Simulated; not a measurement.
**Ti2O (P-3m1): a single-point run**

Aim: a sound single-point run of Ti2O (P-3m1). The structure is shown as the input types it.

Method: DFT PBE, scalar-relativistic, plane waves, PAW.

1 further run of the same task is left out (it didn't finish). Runs told in other sessions of the task aren't counted.

**1. The structure to begin with**

Symmetry: P-3m1, No. 164, trigonal system. Conventional cell: a = 2.980 Å, b = 2.980 Å, c = 4.803 Å, α = 90.00°, β = 90.00°, γ = 120.00°. Around Ti (site symmetry 3m) lie 3 O at 2.14 Å. O (site symmetry -3m) has 6 Ti at 2.14 Å in its first shell of neighbours.

As a file:

```cif
data_structure
_symmetry_space_group_name_H-M 'P-3m1'
_symmetry_Int_Tables_number 164
_cell_length_a 2.9798
_cell_length_b 2.9798
_cell_length_c 4.8026
_cell_angle_alpha 90.000
_cell_angle_beta 90.000
_cell_angle_gamma 120.000
_cell_volume 36.93
loop_
_atom_site_label
_atom_site_type_symbol
_atom_site_symmetry_multiplicity
_atom_site_Wyckoff_symbol
_atom_site_fract_x
_atom_site_fract_y
_atom_site_fract_z
_atom_site_occupancy
Ti1 Ti 2 d 0.66667 0.33333 0.26604 1
O1 O 1 a 0.00000 0.00000 0.00000 1
```

**2. The run**

input.yaml reads:

```yaml
crystal:
  lattice:
    - [2.979753397422, 0.0, 0.0]
    - [-1.489876698711, 2.580542139181, 0.0]
    - [0.0, 0.0, 4.8026109122]
  atoms:
    - { symbol: Ti, position: [0.6666666666667, 0.3333333333333, 0.2660431969], spin: 2.0 }
    - { symbol: Ti, position: [0.3333333333333, 0.6666666666667, 0.7339568031], spin: 2.0 }
    - { symbol: O, position: [0.0, 0.0, 0.0] }
basis:
  ecutwfc: 420
  ecutrho_ratio: 1
kpoints:
  mp_grid: { grid: [14, 14, 8] }
hamiltonian:
  xc: pbe
scf:
  occupations: { method: gaussian, width: 0.05 }
  max_iter: 80
output:
  forces: true
  stress: true
magnetization:
  spin_polarized: true
```

Started as:

```console
dft run input.yaml --threads 2 --pin off --max-ram 2662MiB --backend cpu --events-out ev --progress --plain --runs-dir out
```

Q: Will this input give a usable result? If not, why, and what should change?

The run converged and reported no error, with warnings (cutoff below recommended, seeded moment not kept). Its log warns: «basis.ecutrho_ratio = 1 (ecutrho = 420 eV) is below the records' recommended 1680 eV»

The suspect setting: basis.ecutrho_ratio is 1. The density cutoff must be at least four times the energy cutoff of the waves.

The test: set basis.ecutrho_ratio to 4.

Time and hardware: of two timed runs behind this (inputs of 3 atoms), the shorter took 14 s of wall time and the longer 38 s, on 2 threads of Arm Neoverse V2. The hosts were shared, so the times are rough. The program was a development build.
